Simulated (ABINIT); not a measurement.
Runs of ABINIT 10.8.3 (patched build) on Li2S. Symmetry: Fm-3m, No. 225, cubic system. The conventional cell has a = 5.689 Å, b = 5.689 Å, c = 5.689 Å, α = 90.00°, β = 90.00°, γ = 90.00°. S (site symmetry m-3m) has 8 Li at 2.46 Å as nearest neighbours. Li (site symmetry -43m) is surrounded by 4 S at 2.46 Å. 

```csv
task,level,potentials or basis,k mesh,cutoff (eV),fine-grid cutoff,gap on the mesh (eV),pressure (GPa),V0 of scaled cells (Å³/atom),B0 (GPa)
band structure,PBEsol,PseudoDojo NC SR PBEsol v0.4.1 standard,8 × 8 × 8,1007,-,3.22,-0.8,-,-
equation of state,PBEsol,JTH PAW PBE v2.0,8 × 8 × 8,408,816.342 eV,-,-,(b),42
band structure,PBE,PseudoDojo NC SR PBE v0.4.1 standard,8 × 8 × 8,1007,-,3.39,0.4,-,-
equation of state,PBE+D3,JTH PAW PBE v2.0,8 × 8 × 8,544,1088.46 eV,-,-,14.68,48
single point,r2SCAN,JTH PAW PBE v2.0,6 × 6 × 6,653,1251.72 eV,3.88,(a),-,-
single point,PBE,JTH PAW PBE v2.0,10 × 10 × 10,544,1088.46 eV,3.38,0.0,-,-
band structure,LDA,JTH PAW LDA v2.0,8 × 8 × 8,544,1088.46 eV,3.16,-2.9,-,-
```

Alike in all rows: no spin polarisation; cell as given; smearing fermi-dirac 0.05 eV.

Task: Estimate the missing entries.

Result: (a) -0.1; (b) 15.13.

Caveats: pressures at fixed basis lie under the slope of the energies (some runs); the PAW data sets were made with another functional, which shifts forces and pressure a little (some runs).

A k mesh can miss the band edges.

Wall time of the runs with 3 atoms in the input: PBE single point, 17 s; r2SCAN single point, 34 s; LDA band structure, 45 s; PBE+D3 equation of state, 61 s; PBEsol equation of state, 83 s; PBEsol band structure, 1.7 min; PBE band structure, 1.7 min. They ran on one thread of Arm Neoverse V1 or Arm Neoverse V2. Launch command: `abinit run.abi > log 2>&1`. This isn't a like-for-like benchmark. The hosts were shared, so the times are rough.
